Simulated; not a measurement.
TaS2: relaxation of the atoms with LDA

Crystal: TaS2.

```xyz
3
Lattice="3.3500 0.0000 0.0000 -1.6750 2.9012 0.0000 0.0000 0.0000 5.8600" Properties=species:S:1:pos:R:3 pbc="T T T"
Ta   -0.0095    0.0282    5.8476
S     1.6490    0.9609    4.3847
S    -0.0427    1.9430    1.4509
```

The cell isn't the ideal one: atoms moved at random, drawn with an rms of 0.05 Å.

```
Program             : unnamed code
Task                : relaxation of the atoms
Functional          : LDA
Potentials or basis : built-in PAW accurate
Cutoff              : 640 eV
Density cutoff      : 2560 eV
k mesh              : 8 × 8 × 4
Occupations         : methfessel-paxton, width 0.05 eV
Spin                : no spin polarisation
Driver              : calculator
Optimizer           : BFGS
Fmax                : 0.03
Steps               : 30
```

- Energy gained by relaxing: 16.3 meV/atom
- Ionic steps: 6
- Pressure after relaxing: -3.3 GPa
- Largest force after relaxing: 0.020 eV/Å

Forces on the atoms (eV/Å):
```
Ta   0.004  0.004  0.002
S   -0.010  0.005  0.015
S    0.006 -0.009 -0.017
```

Stress tensor (GPa, compression positive):
```
-4.08 -0.02  0.06
-0.02 -4.12 -0.05
 0.06 -0.05 -1.61
```

The path:
```csv
step,energy change (eV),largest force (eV/Å),pressure (GPa)
1,0.0000,0.8344,1.61
2,-0.0193,0.6421,0.50
3,-0.0485,0.0574,-2.96
4,-0.0487,0.0379,-3.20
5,-0.0488,0.0341,-3.23
6,-0.0489,0.0202,-3.27
```

Final structure:
```xyz
3
Lattice="3.3500 0.0000 0.0000 -1.6750 2.9012 0.0000 0.0000 0.0000 5.8600" Properties=species:S:1:pos:R:3 pbc="T T T"
Ta   -0.0264    0.0099    5.8477
S     1.6504    0.9765    4.3312
S    -0.0271    1.9457    1.5043
```

It took 3.5 min on 2 threads of Arm Neoverse N1 (shared host), peak memory 0.66 GiB.

Caveat: the thresholds are loose for stress. The run has no spin-orbit coupling, so splittings on Ta are missing.
